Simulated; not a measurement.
# ScAl2: a vibration from a frozen displacement

Theory: DFT r2SCAN, scalar-relativistic, plane waves, PAW. Settings: plane waves to 500 eV, k-mesh 12×12×12 (Γ-centred), Gaussian smearing 0.15 eV. No spin polarisation. Energies are free energies at this smearing, counted from the undisturbed cell; pressure is positive in compression.

The starting cell (relaxed at this level; with this scan's settings it stands at 0.1 GPa; it needn't be the usual structure):

```
Sc Al
1.0
     0.00000    3.77765    3.77765
     3.77765    0.00000    3.77765
     3.77765    3.77765    0.00000
Sc Al
2 4
Direct
  0.50000 0.50000 0.50000
  0.75000 0.75000 0.75000
  0.12500 0.12500 0.12500
  0.62500 0.12500 0.12500
  0.12500 0.62500 0.12500
  0.12500 0.12500 0.62500
```

Every Al atom is moved by x along the Cartesian unit vector (0.000, -0.707, -0.707); the cell and all other atoms stay fixed. The cell's volume is 107.82 Å³; the moved atoms weigh 107.926 u together and the others 89.912 u. Some rows repeat others by symmetry and weren't run.

```
  x (Å)  ΔE (meV/cell) total force on the moved atoms along the move (eV/Å) pressure (GPa)
-0.3000         377.72                                                2.5798          1.7162
-0.2625         287.53                                                2.2319          1.3266
-0.2250         210.18                                                1.8942          0.9891
-0.1875         145.34                                                1.5655          0.7036
-0.1500          92.69                                                1.2434          0.4702
-0.0750          23.06                                                0.6160          0.1591
 0.0000           0.00                                                0.0000          0.0554
 0.0750          23.06                                               -0.6160          0.1591
 0.1500          92.69                                               -1.2434          0.4702
 0.1875         145.34                                               -1.5655          0.7036
 0.2250         210.18                                               -1.8942          0.9891
 0.2625         287.53                                               -2.2319          1.3266
 0.3000         377.72                                               -2.5798          1.7162
```

Problem. What frequency belongs to this motion?

Solution. The force constant is k = −dF/dx = 8.214 eV/Å², from the parabola through x = -0.0750, 0 and 0.0750. In every cell the moved atoms swing against the rest, so the mass is μ = m₁m₂/(m₁ + m₂) = 49.049 u, and ν̃ = 521.5 cm⁻¹ × √(|k|/μ) = 213 cm⁻¹. The pattern needn't be a normal mode: ν̃² is then a weighted mean of the squared nonzero frequencies at the zone centre of this cell, so it lies between the lowest and the highest of them.

Problem. How far does the harmonic law reach?

Solution. At x = -0.300 Å, kx²/2 = 369.62 meV against the computed 377.72 meV (+2.2 %): the well is still close to harmonic there.

Problem. The pressure changes with x². What does that say about the frequency under compression?

Solution. With E = k(V)x²/2, k ∝ V^(−2γ) and x scaling with the cell as V^(1/3), P − P0 = −∂E/∂V = (2γ − 2/3) ΔE/V. At x = 0.1500 Å, V(P − P0) = 107.82 × 0.41473 / 160.2 eV = 279.10 meV and ΔE = 92.69 meV, so γ = 1/3 + V(P − P0)/(2ΔE) = 1.84. This is the Grüneisen parameter of the motion under uniform scaling of the cell: shrinking the cell evenly by 1 % in volume raises the frequency by about 1.84 %.

In a metal these slopes depend on the k mesh and the smearing.

The Al sublattice sits in a single, slightly hardening well against Sc, with no sign of an instability along this path. Because each sublattice moves rigidly, no Al–Al or Sc–Sc distance changes. The restoring force therefore measures the Sc–Al coupling, including its electron-mediated part, and not the stiffness of the Al tetrahedral network.

The structure is the cubic Laves phase, whose inversion centres forbid a cubic term in the energy. The hardening probably reflects short-range repulsion, which rises faster in the compressed Sc–Al contacts than it falls in the stretched ones. The same curvature of the pair interaction explains the outward pressure and the positive Grüneisen parameter, whose size is ordinary for a metal.

By symmetry the motion mixes only the two polar optical modes at the zone centre, so 213 cm⁻¹ lies between those two. Metallic screening removes the long-range field that would split them into longitudinal and transverse branches in an insulator. The thermal expansion can't be inferred from this one Grüneisen parameter, since it samples the whole phonon spectrum.

Cost: 7 of the runs behind this (r2SCAN single point; inputs of 6 atoms) took 12 to 51 s of wall time each (median 37 s), on 1 to 2 threads of AMD EPYC 9R45 (Zen 5) or Arm Neoverse V2. Launch command of the longest: `dft run input.yaml --threads 1 --pin off --max-ram 2560MiB --backend cpu --events-out ev --progress --plain --runs-dir out`. The hosts were shared, so the times are rough. The program was a development build.
